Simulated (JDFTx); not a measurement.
Set up this calculation in JDFTx 1.7.0 (patched build), as the native input.

* Task: single point
* Functional: PBEsol
* Potentials or basis: PseudoDojo-SR-PBEsol-0.4.1-standard with smoothed tails
* Cutoff: 925 eV
* Density cutoff: 7401 eV
* k mesh: 8 × 8 × 8
* Occupations: fermi-dirac, width 0.05 eV
* Spin: no spin polarisation
* Local potential set to -Z/r beyond: 6 bohr
* Bands: 14
* Density cutoff over wavefunction cutoff: 8
* Max SCF steps: 100
* SCF threshold on the energy: 1e-09 Ha
* Solver of the electrons: scf
* Further solve for the empty bands: yes

CaS (Oldhamite):

```
Ca S
1.0
     0.00000    2.84300    2.84300
     2.84300    0.00000    2.84300
     2.84300    2.84300    0.00000
Ca S
1 1
Cartesian
  0.0000 0.0000 0.0000
  2.8430 2.8430 2.8430
```

These files were run (other wordings do the same):

CaS.in

```
lattice \
    0.0000000000     2.8430000000     2.8430000000 \
    2.8430000000     0.0000000000     2.8430000000 \
    2.8430000000     2.8430000000     0.0000000000
latt-scale 1.889726124626 1.889726124626 1.889726124626
coords-type Lattice
ion Ca     0.0000000000     0.0000000000     0.0000000000 1
ion S      0.5000000000     0.5000000000     0.5000000000 1

ion-species pseudo/Ca.upf
ion-species pseudo/S.upf
elec-cutoff 34 272
elec-ex-corr gga-PBEsol
kpoint-folding 8 8 8
elec-smearing Fermi 0.0018374661
elec-n-bands 14
electronic-SCF nIterations 100 energyDiffThreshold 1e-09
electronic-minimize nIterations 30 energyDiffThreshold 1e-7
converge-empty-states yes
forces-output-coords Cartesian

dump-name run.$VAR
dump End Ecomponents EigStats BandEigs Kpoints Forces Stress ElecDensity
```

Potentials or basis: PseudoDojo-SR-PBEsol-0.4.1-standard with smoothed tails.

The run is started by

```console
$ jdftx -c 1 -i CaS.in -o CaS.out
```

Results of the run:

The pressure is -1.7 GPa and the band gap on the k mesh is 2.23 eV, indirect (least direct gap 3.05 eV).

Caveat: the empty levels aren't tightly converged.

It took 78 s on 1 thread of Arm Neoverse V1, with other jobs on the host, peak memory 0.13 GiB.
